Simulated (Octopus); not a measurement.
# CsH (Fm-3m) in Octopus: reference runs

Reference runs on CsH: the cell as given and a disturbed copy, and energy against volume gives the equilibrium volume and stiffness.

Everything below comes from runs of Octopus 16.4. Logs are shortened: lines on timing, memory, paths and dates and some standing lists are left out, and cuts for length are marked.

### 1 The crystal as given

The structure is cubic, space group Fm-3m (No. 225). The conventional cell has a = 6.376 Å, b = 6.376 Å, c = 6.376 Å, α = 90.00°, β = 90.00°, γ = 90.00°. Around Cs (site symmetry m-3m) lie 6 H at 3.19 Å. H (site symmetry m-3m) has 6 Cs at 3.19 Å as nearest neighbours.

### 2 Equation of state, PBEsol, 32.40 Å³/atom

Contents of inp:

```
CalculationMode = gs
UnitsOutput = eV_Angstrom
PeriodicDimensions = 3
ExperimentalFeatures = yes
PseudopotentialSet = pseudodojo_pbesol
%LatticeParameters
 1*angstrom | 1*angstrom | 1*angstrom
%
%LatticeVectors
 0 | 3.188 | 3.188
 3.188 | 0 | 3.188
 3.188 | 3.188 | 0
%
%ReducedCoordinates
 "Cs" | 0 | 0 | 0
 "H" | 0.5 | 0.5 | 0.5
%
%Spacing
 0.14089103*angstrom | 0.14089103*angstrom | 0.14089103*angstrom
%
DerivativesOrder = 8
%KPointsGrid
 7 | 7 | 7
%
KPointsUseSymmetries = yes
XCFunctional = gga_x_pbe_sol + gga_c_pbe_sol
SmearingFunction = fermi_dirac
Smearing = 0.05*eV
ExtraStates = 6
Eigensolver = chebyshev_filter
ConvRelDens = 3e-7
MaximumIter = 120
```

Potentials or basis: pseudodojo_pbesol (PseudoDojo 0.4, PBEsol).

Started as:

```
OMP_NUM_THREADS=1 octopus > out.log
```

out.log:

```text
Running octopus

[... 13 lines left out ...]

Input: [AllElectronType = no]
Input: [PseudopotentialSet = pseudodojo_pbesol]
Reading Coordinates from ReducedCoordinates block

****************************** Species *******************************
  Species 'Cs'
    type             : pseudopotential
    file             : 'Cs.upf'
    file format      : UPF2
    valence charge   : 9.0
    atomic number    :  55
    form on file     : kleinman-bylander
    lmax             : 3
    llocal           : -1
    projectors per l : 2
    total projectors : 8
    application form : kleinman-bylander
    orbitals         :  5
    bound orbitals   :  5

  Species 'H'
    type             : pseudopotential
    file             : 'H.upf'
    file format      : UPF2
    valence charge   : 1.0
    atomic number    :   1
    form on file     : kleinman-bylander
    lmax             : 1
    llocal           : -1
    projectors per l : 2
    total projectors : 4
    application form : kleinman-bylander
    orbitals         :  1
    bound orbitals   :  1

**********************************************************************

***************************** Symmetries *****************************
Space group No.  225
International: Fm-3m
Schoenflies: Oh^5
Info: The system has    48 symmorphic symmetries that can be used.
  Index                Rotation matrix                      Fractional translations
    1 :     1   0   0     0   1   0     0   0   1      0.000000    0.000000    0.000000
    2 :    -1   0   0     0  -1   0     0   0  -1      0.000000    0.000000    0.000000
    3 :     1   0  -1     1   0   0     1  -1   0      0.000000    0.000000    0.000000
    4 :    -1   0   1    -1   0   0    -1   1   0      0.000000    0.000000    0.000000
[... 229 lines left out ...]
 ediff =        2.43E+01 abs_dens =  2.38E+00 rel_dens =  2.38E-01
Matrix vector products: 500
Converged eigenvectors: 0

#  State  KPoint  Eigenvalue [eV]  Occupation    Error
      1       1      -20.394884    2.000000   ( 8.9E-06)
      1       2      -20.380749    2.000000   ( 1.2E-04)
      1       3      -20.376132    2.000000   ( 1.1E-04)
      1       4      -20.360627    2.000000   ( 3.4E-04)
      1       5      -20.350056    2.000000   ( 4.1E-04)
      1       6      -20.348668    2.000000   ( 4.1E-04)
      1      10      -20.333914    2.000000   ( 5.8E-04)
      1       7      -20.330578    2.000000   ( 7.8E-04)
[... 23 lines left out ...]
     11      13       11.592685    0.000000   ( 1.2E-01)
     11      20       11.779342    0.000000   ( 1.3E-01)
     11      14       11.920395    0.000000   ( 1.5E-01)
     11      10       12.073227    0.000000   ( 1.7E-01)
     11      19       12.395829    0.000000   ( 1.4E-01)
     11      12       12.799172    0.000000   ( 1.3E-01)
     11      17       13.009187    0.000000   ( 1.4E-01)
     11       7       13.961029    0.000000   ( 1.6E-01)

Density of states:

---------------------------%------------------------------------------
---------------------------%------------------------------------------
---------------------------%------------------------------------------
---------------------------%------------------------------------------
---------------------------%------------------------------------------
%--------------------------%------------------------------------------
%-------------------------%%------------%------------------%-%--------
%-------------------------%%------------%------------%---%-%-%--------
%-------------------------%%------------%---------%%-%---%-%-%--%-----
%-------------------------%%%----------%%--------%%%%%%%%%%%%%%%%%----
                                           ^

Fermi energy =     1.143268 eV

**********************************************************************

** Warning:
**   Symmetrization discrepancy ratio (scalar) =  6.43257E-03

*********************** SCF CYCLE ITER #    2 ************************
 etot  = -6.57565036E+02 abs_ev   =  2.79E+00 rel_ev   =  3.46E-02
 ediff =        1.36E-01 abs_dens =  2.32E-01 rel_dens =  2.32E-02
Matrix vector products: 500
Converged eigenvectors: 0
[... 151 lines left out ...]
*********************** SCF CYCLE ITER #   15 ************************
 etot  = -6.51957738E+02 abs_ev   =  3.32E-05 rel_ev   =  4.36E-07
 ediff =        1.75E-06 abs_dens =  1.38E-06 rel_dens =  1.38E-07
Matrix vector products: 500
Converged eigenvectors: 25

#  State  KPoint  Eigenvalue [eV]  Occupation    Error
      1       1      -19.719198    2.000000   ( 2.3E-08)
      1       2      -19.704732    2.000000   ( 2.4E-08)
      1       3      -19.699951    2.000000   ( 2.3E-08)
      1       4      -19.684160    2.000000   ( 2.3E-08)
      1       5      -19.673309    2.000000   ( 2.3E-08)
      1       6      -19.671890    2.000000   ( 2.4E-08)
      1      10      -19.656572    2.000000   ( 2.6E-08)
      1       7      -19.653378    2.000000   ( 1.3E-08)
[... 23 lines left out ...]
     11      14       10.159589    0.000000   ( 3.0E-02)
     11      13       10.274271    0.000000   ( 2.3E-02)
     11      15       10.294903    0.000000   ( 2.5E-02)
     10      20       10.309559    0.000000   ( 1.3E-02)
     11      16       10.310112    0.000000   ( 2.4E-02)
     11      17       10.313839    0.000000   ( 1.3E-02)
     11      20       10.560935    0.000000   ( 1.6E-02)
     11      18       10.726360    0.000000   ( 2.2E-02)

Density of states:

------------------------------%---------------------------------------
------------------------------%---------------------------------------
------------------------------%---------------------------------------
------------------------------%---------------------------------------
------------------------------%---------------------------------------
%-----------------------------%---------------------------------------
%----------------------------%%---------------------------------------
%----------------------------%%----------------%--------%-%--%--%--%%-
%----------------------------%%%---------------%--------%%%%%%-%%%%%%-
%----------------------------%%%--------------%%%-----%%%%%%%%%%%%%%%%
                                                   ^

Fermi energy =     2.762459 eV

**********************************************************************

Info: SCF converged in   15 iterations

** Warning:
**   Some of the states are not fully converged!

Info: Number of matrix-vector products:       7500
Info: Finished writing information to 'restart/gs'.

Octopus emitted 18 warnings.
```

static/info:

```text
**

********************** Brillouin zone sampling ***********************
Dimensions of the k-point grid      =  7  7  7
Total number of k-points            = 343
[... 310 lines left out ...]
      rel_energy =  7.28983041E-08 ( 0.00000000E+00)
      abs_dens =  1.38494598E-06 ( 0.00000000E+00)
      rel_dens =  1.38494598E-07 ( 3.00000000E-07)
      abs_evsum =  3.32133586E-05 ( 0.00000000E+00) [eV]
      rel_evsum =  4.36249565E-07 ( 0.00000000E+00)

Forces on the ions [eV/A]
 Ion                        x              y              z
   1        Cs   0.00000000E+00   0.00000000E+00   0.00000000E+00
   2         H   0.00000000E+00   0.00000000E+00   0.00000000E+00
 ----------------------------------------------------------
 Max abs force   0.00000000E+00   0.00000000E+00   0.00000000E+00
   Total force   0.00000000E+00   0.00000000E+00   0.00000000E+00
```

It took 3.4 min on 1 thread of Arm Neoverse V1, shared host; peak memory 0.56 GiB.

What came out:

| Quantity | Value |
| --- | --- |
| Free energy | -651.9577 eV |
| Band gap on the k mesh | 2.41 eV, direct |

Caveat: spin-orbit coupling is left out, which moves the levels of the heavy elements; an odd mesh through Γ misses points on the zone boundary, where band edges often lie.

### 3 Equation of state, PBEsol, 31.75 Å³/atom (volume scaled by 0.98)

inp: that of step 2 with these lines changed.

```diff
@@ -9,5 +9,5 @@
 %LatticeVectors
- 0 | 3.188 | 3.188
- 3.188 | 0 | 3.188
- 3.188 | 3.188 | 0
+ 0 | 3.1666033822 | 3.1666033822
+ 3.1666033822 | 0 | 3.1666033822
+ 3.1666033822 | 3.1666033822 | 0
 %
@@ -18,3 +18,3 @@
 %Spacing
- 0.14089103*angstrom | 0.14089103*angstrom | 0.14089103*angstrom
+ 0.13994542*angstrom | 0.13994542*angstrom | 0.13994542*angstrom
 %
```

Potentials or basis: pseudodojo_pbesol (PseudoDojo 0.4, PBEsol).

Started as:

```
OMP_NUM_THREADS=1 octopus > out.log
```

It took 3.3 min on 1 thread of Arm Neoverse V1, shared host; peak memory 0.56 GiB.

Results (log left out):

```yaml
Free_energy: -651.9615 eV
Band_gap_on_the_k_mesh: 2.39 eV, direct
```

Caveat: spin-orbit coupling is left out, which moves the levels of the heavy elements; an odd mesh through Γ misses points on the zone boundary, where band edges often lie.

### 4 Equation of state, PBEsol, 33.05 Å³/atom (volume scaled by 1.02)

inp: that of step 3 with these lines changed.

```diff
@@ -9,5 +9,5 @@
 %LatticeVectors
- 0 | 3.1666033822 | 3.1666033822
- 3.1666033822 | 0 | 3.1666033822
- 3.1666033822 | 3.1666033822 | 0
+ 0 | 3.2091131981 | 3.2091131981
+ 3.2091131981 | 0 | 3.2091131981
+ 3.2091131981 | 3.2091131981 | 0
 %
@@ -18,3 +18,3 @@
 %Spacing
- 0.13994542*angstrom | 0.13994542*angstrom | 0.13994542*angstrom
+ 0.14182411*angstrom | 0.14182411*angstrom | 0.14182411*angstrom
 %
```

Potentials or basis: pseudodojo_pbesol (PseudoDojo 0.4, PBEsol).

Started as:

```
OMP_NUM_THREADS=1 octopus > out.log
```

out.log:

```text
Running octopus

Version                : 16.4
Optional libraries     :

************************** Calculation Mode **************************
Input: [CalculationMode = gs]
**********************************************************************

Input: [SpinComponents = unpolarized]

******************************* Space ********************************
Octopus will run in 3 dimension(s).
Octopus will treat the system as periodic in 3 dimension(s).
**********************************************************************

Input: [AllElectronType = no]
Input: [PseudopotentialSet = pseudodojo_pbesol]
Reading Coordinates from ReducedCoordinates block

****************************** Species *******************************
  Species 'Cs'
    type             : pseudopotential
    file             : 'Cs.upf'
    file format      : UPF2
    valence charge   : 9.0
    atomic number    :  55
    form on file     : kleinman-bylander
[... 487 lines left out ...]
 etot  = -6.51953751E+02 abs_ev   =  4.25E-05 rel_ev   =  5.50E-07
 ediff =        2.31E-06 abs_dens =  2.19E-06 rel_dens =  2.19E-07
Matrix vector products: 500
Converged eigenvectors: 20

#  State  KPoint  Eigenvalue [eV]  Occupation    Error
      1       1      -19.837863    2.000000   ( 2.4E-08)
      1       2      -19.824522    2.000000   ( 2.4E-08)
      1       3      -19.820113    2.000000   ( 2.4E-08)
      1       4      -19.805561    2.000000   ( 2.3E-08)
      1       5      -19.795560    2.000000   ( 2.3E-08)
      1       6      -19.794260    2.000000   ( 2.4E-08)
      1      10      -19.780133    2.000000   ( 2.3E-08)
      1       7      -19.777209    2.000000   ( 1.2E-08)
[... 23 lines left out ...]
     11      14        9.967495    0.000000   ( 2.9E-02)
     11      13       10.070833    0.000000   ( 2.3E-02)
     11      16       10.103813    0.000000   ( 2.3E-02)
     11      15       10.104351    0.000000   ( 2.5E-02)
     11      17       10.105381    0.000000   ( 1.9E-02)
     10      20       10.120315    0.000000   ( 1.4E-02)
     11      20       10.348067    0.000000   ( 1.7E-02)
     11      18       10.526827    0.000000   ( 2.4E-02)

Density of states:

------------------------------%---------------------------------------
------------------------------%---------------------------------------
------------------------------%---------------------------------------
------------------------------%---------------------------------------
%-----------------------------%---------------------------------------
%-----------------------------%---------------------------------------
%----------------------------%%%---------------------------%-------%--
%----------------------------%%%---------------%%--------%-%-%--%%%%%-
%----------------------------%%%---------------%%-------%%-%%%%%%%%%%-
%----------------------------%%%---------------%%------%%%%%%%%%%%%%%%
                                                   ^

Fermi energy =     2.584406 eV

**********************************************************************

Info: SCF converged in   15 iterations

** Warning:
**   Some of the states are not fully converged!

Info: Number of matrix-vector products:       7500
Info: Finished writing information to 'restart/gs'.

Octopus emitted 18 warnings.
```

static/info:

```text
**

********************** Brillouin zone sampling ***********************
Dimensions of the k-point grid      =  7  7  7
Total number of k-points            = 343
[... 310 lines left out ...]
      rel_energy =  9.63825887E-08 ( 0.00000000E+00)
      abs_dens =  2.18942995E-06 ( 0.00000000E+00)
      rel_dens =  2.18942995E-07 ( 3.00000000E-07)
      abs_evsum =  4.24960736E-05 ( 0.00000000E+00) [eV]
      rel_evsum =  5.49801736E-07 ( 0.00000000E+00)

Forces on the ions [eV/A]
 Ion                        x              y              z
   1        Cs   0.00000000E+00   0.00000000E+00   0.00000000E+00
   2         H   0.00000000E+00   0.00000000E+00   0.00000000E+00
 ----------------------------------------------------------
 Max abs force   0.00000000E+00   0.00000000E+00   0.00000000E+00
   Total force   0.00000000E+00   0.00000000E+00   0.00000000E+00
```

It took 3.4 min on 1 thread of Arm Neoverse V1, shared host; peak memory 0.56 GiB.

What came out:

```yaml
Free_energy: -651.9537 eV
Band_gap_on_the_k_mesh: 2.43 eV, direct
```

Caveat: spin-orbit coupling is left out, which moves the levels of the heavy elements; an odd mesh through Γ misses points on the zone boundary, where band edges often lie.

### 5 Equation of state, PBEsol, 31.10 Å³/atom (volume scaled by 0.96)

inp: that of step 4 with these lines changed.

```diff
@@ -9,5 +9,5 @@
 %LatticeVectors
- 0 | 3.2091131981 | 3.2091131981
- 3.2091131981 | 0 | 3.2091131981
- 3.2091131981 | 3.2091131981 | 0
+ 0 | 3.1449136372 | 3.1449136372
+ 3.1449136372 | 0 | 3.1449136372
+ 3.1449136372 | 3.1449136372 | 0
 %
@@ -18,3 +18,3 @@
 %Spacing
- 0.14182411*angstrom | 0.14182411*angstrom | 0.14182411*angstrom
+ 0.13898686*angstrom | 0.13898686*angstrom | 0.13898686*angstrom
 %
```

Started as:

```
OMP_NUM_THREADS=1 octopus > out.log
```

It took 3.4 min on 1 thread of Arm Neoverse V1, shared host; peak memory 0.56 GiB.

The run converged. Its results:

- Free energy: -651.9634 eV
- Band gap on the k mesh: 2.37 eV, direct

Caveat: spin-orbit coupling is left out, which moves the levels of the heavy elements; an odd mesh through Γ misses points on the zone boundary, where band edges often lie.

### 6 Equation of state, PBEsol, 33.70 Å³/atom (volume scaled by 1.04)

inp: that of step 5 with these lines changed.

```diff
@@ -9,5 +9,5 @@
 %LatticeVectors
- 0 | 3.1449136372 | 3.1449136372
- 3.1449136372 | 0 | 3.1449136372
- 3.1449136372 | 3.1449136372 | 0
+ 0 | 3.2299521794 | 3.2299521794
+ 3.2299521794 | 0 | 3.2299521794
+ 3.2299521794 | 3.2299521794 | 0
 %
@@ -18,3 +18,3 @@
 %Spacing
- 0.13898686*angstrom | 0.13898686*angstrom | 0.13898686*angstrom
+ 0.14274507*angstrom | 0.14274507*angstrom | 0.14274507*angstrom
 %
@@ -32 +32,6 @@
 MaximumIter = 120
+%Output
+ density | cube
+ elf | cube
+ potential | cube
+%
```

Potentials or basis: pseudodojo_pbesol (PseudoDojo 0.4, PBEsol).

Started as:

```
OMP_NUM_THREADS=1 octopus > out.log
```

It took 3.4 min on 1 thread of Arm Neoverse V1, shared host; peak memory 0.56 GiB.

It converged, with:

```
Free energy            : -651.9480 eV
Band gap on the k mesh : 2.45 eV, direct
```

Caveat: spin-orbit coupling is left out, which moves the levels of the heavy elements; an odd mesh through Γ misses points on the zone boundary, where band edges often lie.

### 7 Equation of state, PBEsol, 30.46 Å³/atom (volume scaled by 0.94)

inp: that of step 6 with these lines changed.

```diff
@@ -9,5 +9,5 @@
 %LatticeVectors
- 0 | 3.2299521794 | 3.2299521794
- 3.2299521794 | 0 | 3.2299521794
- 3.2299521794 | 3.2299521794 | 0
+ 0 | 3.1229205146 | 3.1229205146
+ 3.1229205146 | 0 | 3.1229205146
+ 3.1229205146 | 3.1229205146 | 0
 %
@@ -18,3 +18,3 @@
 %Spacing
- 0.14274507*angstrom | 0.14274507*angstrom | 0.14274507*angstrom
+ 0.13801489*angstrom | 0.13801489*angstrom | 0.13801489*angstrom
 %
@@ -32,6 +32 @@
 MaximumIter = 120
-%Output
- density | cube
- elf | cube
- potential | cube
-%
```

Started as:

```
OMP_NUM_THREADS=1 octopus > out.log
```

It took 3.4 min on 1 thread of Arm Neoverse V1, shared host; peak memory 0.56 GiB.

Results (log left out):

```
Free energy            : -651.9637 eV
Band gap on the k mesh : 2.34 eV, direct
```

Caveat: spin-orbit coupling is left out, which moves the levels of the heavy elements; an odd mesh through Γ misses points on the zone boundary, where band edges often lie.

### 8 Equation of state, PBEsol, 34.34 Å³/atom (volume scaled by 1.06)

inp: that of step 7 with these lines changed.

```diff
@@ -9,5 +9,5 @@
 %LatticeVectors
- 0 | 3.1229205146 | 3.1229205146
- 3.1229205146 | 0 | 3.1229205146
- 3.1229205146 | 3.1229205146 | 0
+ 0 | 3.2505256779 | 3.2505256779
+ 3.2505256779 | 0 | 3.2505256779
+ 3.2505256779 | 3.2505256779 | 0
 %
@@ -18,3 +18,3 @@
 %Spacing
- 0.13801489*angstrom | 0.13801489*angstrom | 0.13801489*angstrom
+ 0.14365430*angstrom | 0.14365430*angstrom | 0.14365430*angstrom
 %
```

Started as:

```
OMP_NUM_THREADS=1 octopus > out.log
```

Wall time 3.5 min (1 thread of Arm Neoverse V1, shared host); peak memory 0.55 GiB.

It converged, with:

| Quantity | Value |
| --- | --- |
| Free energy | -651.9403 eV |
| Band gap on the k mesh | 2.46 eV, direct |

Caveat: spin-orbit coupling is left out, which moves the levels of the heavy elements; an odd mesh through Γ misses points on the zone boundary, where band edges often lie.

### 9 Equation of state, PBEsol

Potentials or basis: pseudodojo_pbesol (PseudoDojo 0.4, PBEsol).

No new run: the results of the series are fitted here.

What came out:

| Property | Result |
| --- | --- |
| Equilibrium volume | 30.45 Å³/atom (rough: see the caveat) |
| Bulk modulus | 6.7 GPa (rough) |

Energy against volume, from the lowest point:
```tsv
volume (Å³/atom)	energy (meV/atom)
30.457	0.00
31.105	0.17
31.753	1.13
32.401	2.99
33.049	4.98
33.697	7.87
34.345	11.69
```

Caveat: the minimum lies near or beyond the end of the volumes run; the fit is doubtful: noisy points or a state that changes with volume; the number of grid points is fixed, so the spacing changes with the cell, which shifts volumes and moduli.

(Continued in part 2 of 2.)
